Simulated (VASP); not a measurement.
Runs of VASP 6.6.1 on SnSb. Symmetry: Fm-3m, No. 225, cubic system. Conventional cell: a = 6.130 Å, b = 6.130 Å, c = 6.130 Å, α = 90.00°, β = 90.00°, γ = 90.00°. Sb (site symmetry m-3m) is surrounded by 6 Sn at 3.07 Å. Around Sn (site symmetry m-3m) lie 6 Sb at 3.07 Å. Measurements of this composition are mostly on another form, of space group No. 166.

| task | level | potentials or basis | cutoff (eV) | smearing | further INCAR settings | gap on the mesh (eV) | pressure (GPa) |
| --- | --- | --- | --- | --- | --- | --- | --- |
| density of states | LAK | VASP PAW PBE potentials, release 54 (Sb, Sn_d) | 520 | gaussian 0.05 eV | ALGO = Normal; EDIFF = 1.00e-06 | none | 4.4 |
| single point | LDA | VASP PAW LDA potentials, release 64 (Sb, Sn_d) | 520 | gaussian 0.02 eV | ALGO = Normal; EDIFF = 1.00e-06 | none | -2.5 |
| single point | LDA | VASP PAW LDA potentials, release 64 (Sb, Sn_d) | 520 | gaussian 0.02 eV | ALGO = Normal; EDIFF = 1e-06 | none | -2.5 |
| single point | LDA | VASP PAW LDA potentials, release 64 (Sb_d_GW, Sn_d_GW) | 550 | gaussian 0.02 eV | ALGO = Normal; EDIFF = 1.00e-06 | none | (a) |

Alike in all rows: no spin polarisation; cell as given; k mesh 8 × 8 × 8.

Estimate the missing entries.

(a) -2.7.

Caveats: the PAW data sets were made with another functional, which shifts forces and pressure a little (some runs).

A k mesh can miss the band edges, and the runs leave out spin-orbit coupling on Sb, Sn.

A gap of «none» marks a metal or a gap under the smearing width.

The runs don't all hold the same shells in valence.

Runs at the PBE level aren't shown here.

Cost: 4 timed runs behind this (inputs of 2 atoms) needed 7.6 s to 1.9 min of wall time each, on one MPI rank of Intel Xeon 6975P-C (Granite Rapids) or Intel Xeon Platinum 8488C (Sapphire Rapids). The hosts were shared with other jobs.
